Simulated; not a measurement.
Method: DFT PBE, scalar-relativistic, plane waves, PAW. All cells share a 420 eV cutoff and Γ-centred k meshes spaced at most about 0.3 Å⁻¹ (about 0.25 or finer for metals, 2π included). No spin polarisation.

Each guess is relaxed in cell and atoms at zero pressure, on a coarse mesh first where it starts far from rest and then on a converged one. The steps can't lower the symmetry of the start, but it can rise. Energies are static (0 K, no zero-point motion).

Two unrelaxed guesses for MoIr3:

A.

Space group R-3m:H (No. 166). a = 4.072 Å, b = 4.072 Å, c = 13.863 Å, α = 90.00°, β = 90.00°, γ = 120.00°
```json
{"atom": "Mo", "site": "3a", "symmetry": "-3m", "x": "0.0000", "y": "0.0000", "z": "0.0000"}
{"atom": "Ir", "site": "6c", "symmetry": "3m", "x": "0.6667", "y": "0.3333", "z": "0.0591"}
{"atom": "Ir", "site": "3b", "symmetry": "-3m", "x": "0.3333", "y": "0.6667", "z": "0.1667"}
```

B.

Space group P-6m2 (No. 187). a = 4.373 Å, b = 4.373 Å, c = 4.060 Å, α = 90.00°, β = 90.00°, γ = 120.00°
```tsv
atom	site	symmetry	x	y	z
Mo	1f	-6m2	0.6667	0.3333	0.5000
Ir	1d	-6m2	0.3333	0.6667	0.5000
Ir	2g	3m.	0.0000	0.0000	0.2426
```

Question: Which guess leads to the lower structure, and by how much?

Answer: A ends lower, by 290 meV/atom. A: R-3m at 16.6 Å³/atom → R-3m at 15.3 Å³/atom; B: P-6m2 at 16.8 Å³/atom → P-6m2 at 19.5 Å³/atom. Counting all near atoms (those within 1.25 times the shortest distance at each site; a plus sign parts nearer from farther groups; a slash parts the counts of unlike sites), the end of A has Mo 14, Ir 11/8+6 and the end of B has Mo 3+6, Ir 1+7/3+6. End of A. Conventional cell: a = 4.393 Å, c = 10.955 Å. Mo has 6 Ir at 2.65 Å, 2 Ir at 2.87 Å and 6 Ir at 3.13 Å; around Ir on a site of symmetry 3m lie 4 Ir at 2.61–2.74 Å, 3 Mo at 2.65 Å, 1 Mo at 2.87 Å, 3 Ir at 2.98 Å and 3 Ir at 3.29 Å; Ir on a site of symmetry -3m has 8 Ir at 2.61–2.74 Å and 6 Mo at 3.13 Å. End of B. Conventional cell: a = 4.258 Å, c = 4.979 Å. Around Mo lie 3 Ir at 2.46 Å and 6 Ir at 2.79 Å; Ir on a site of symmetry -6m2 is surrounded by 3 Mo at 2.46 Å and 6 Ir at 2.79 Å; around Ir on a site of symmetry 3m lie 1 Ir at 2.34 Å, 1 Ir at 2.64 Å, 3 Ir at 2.79 Å and 3 Mo at 2.79 Å.

Ends held by symmetry can be saddle points. Neither end is the lowest form computed: that has the Ni3Sn (D0_19) type, space group P6_3/mmc (No. 194), is reached from a cell as deposited in COD and lies 0.65 eV/atom below the better end. Even the lowest of the cells shown lies +0.31 eV/atom against the elements. These runs have no spin–orbit coupling, which can matter for Ir. Some types were kept out of the candidates beforehand, so the set may lack a known form.
